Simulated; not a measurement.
Runs of the program on AlRh. It takes space group Pm-3m (No. 221, cubic). Conventional cell: a = 2.977 Å, b = 2.977 Å, c = 2.977 Å, α = 90.00°, β = 90.00°, γ = 90.00°. Around Rh (site symmetry m-3m) lie 8 Al at 2.58 Å. Al (site symmetry m-3m) has 8 Rh at 2.58 Å as nearest neighbours. The cell comes from a database or a generator and needn't be the stable form of this composition.

```tsv
task	level	spin	cell	k mesh	cutoff (eV)	smearing	points for each segment of the path	gap on the mesh (eV)	pressure (GPa)	relaxed volume (Å³/atom)
band structure	r2SCAN	SOC, no magnetisation	as given	7 × 7 × 7	500	fermi-dirac 0.05 eV	14	none	-0.1	-
single point	PBE	off	as given	9 × 9 × 9	420	gaussian 0.02 eV	-	none	4.8	-
single point	PBE	off	as given	9 × 9 × 9	420	gaussian 0.024 eV	-	none	4.8	-
relaxation of cell and atoms	revPBE+D4	off	relaxed	9 × 9 × 9	420	fermi-dirac 0.05 eV	-	none	0.0	12.89
relaxation of cell and atoms	PBEsol+D3(BJ)	off	relaxed	9 × 9 × 9	420	fermi-dirac 0.05 eV	-	none	0.0	(a)
```

Alike in all rows: potentials or basis built-in PAW.

**Question.** Fill in the values left out.

**Answer.** (a) 12.74.

Caveats: the PAW data sets come from PBE, with cores solved anew for the run's functional, which leaves a small shift of forces and pressure (some runs); the plane-wave basis is chosen anew once the cell has moved, so the energies of steps on either side of that aren't comparable (some runs); pairwise dispersion overbinds metals, which lowers pressure and volume (some runs).

A k mesh can miss the band edges, and rows without SOC leave out spin-orbit coupling on Rh.

A gap of «none» marks a metal or a gap under the smearing width.

Wall times with 2 atoms in the input: PBE single point (2 runs), 0.76 to 0.8 s each; revPBE+D4 cell relaxation, 3.2 s; PBEsol+D3(BJ) cell relaxation, 3.2 s; r2SCAN band structure with spin-orbit coupling, 15 s. They ran on 2 threads of Arm Neoverse V1. Launch command: `dft run input.yaml --threads 2 --pin off --max-ram 5632MiB --backend cpu --events-out ev --progress --plain --runs-dir out`. The times give a sense of scale, and aren't a controlled comparison. The hosts were shared with other jobs. The program was a development build.
